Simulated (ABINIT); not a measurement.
Crystal: BW.

```
W B
1.0
     1.58091   -4.24112    0.00000
     1.58091    4.24112    0.00000
     0.00000    0.00000    3.09513
W B
2 2
Direct
  0.14461 0.85539 0.25000
  0.85539 0.14461 0.75000
  0.43898 0.56102 0.25000
  0.56102 0.43898 0.75000
```

The cell comes from a database or a generator and needn't be the stable form of this composition.

- Program: ABINIT 10.8.3 (patched build)
- Task: single point
- Functional: PBE
- Potentials or basis: JTH PAW PBE v2.0
- Cutoff: 435 eV
- k mesh: 9 × 9 × 9
- Occupations: fermi-dirac, width 0.05 eV
- Spin: no spin polarisation

On this cell: pressure 3.6 GPa; largest force 0.040 eV/Å; band gap on the k mesh none (metal or under the smearing width).

The same run follows on a disturbed copy (atoms moved at random, drawn with an rms of 0.05 Å):

```xyz
4
Lattice="1.5809 -4.2411 0.0000 1.5809 4.2411 0.0000 0.0000 0.0000 3.0951" Properties=species:S:1:pos:R:3 pbc="T T T"
W     1.5908    2.9973    0.7898
W     1.5535   -3.0682    2.3083
B     1.5791    0.4827    0.7685
B     1.5358   -0.4699    2.2857
```

Problem. What does the disturbed cell give?

Solution. The energy (extrapolated to zero smearing) moves by +22.2 meV/atom; pressure 5.4 GPa; largest force 1.270 eV/Å; band gap on the k mesh none (metal or under the smearing width).

Forces on the atoms (eV/Å):
```
W   -0.558 -0.382 -0.546
W    0.188  1.129  0.199
B   -0.132  0.270 -0.225
B    0.502 -1.017  0.572
```

Stress tensor (GPa, compression positive):
```
 5.24 -0.23  0.43
-0.23  7.41  0.36
 0.43  0.36  3.42
```

Caveats: the atomic spheres overlap (some runs).

Of two timed runs behind this (PBE single point; inputs of 4 atoms), the shorter needed 97 s of wall time and the longer 5.8 min, on one thread of Arm Neoverse V1. Launch command: `abinit run.abi > log 2>&1`. The hosts were shared with other jobs, which can slow a run.
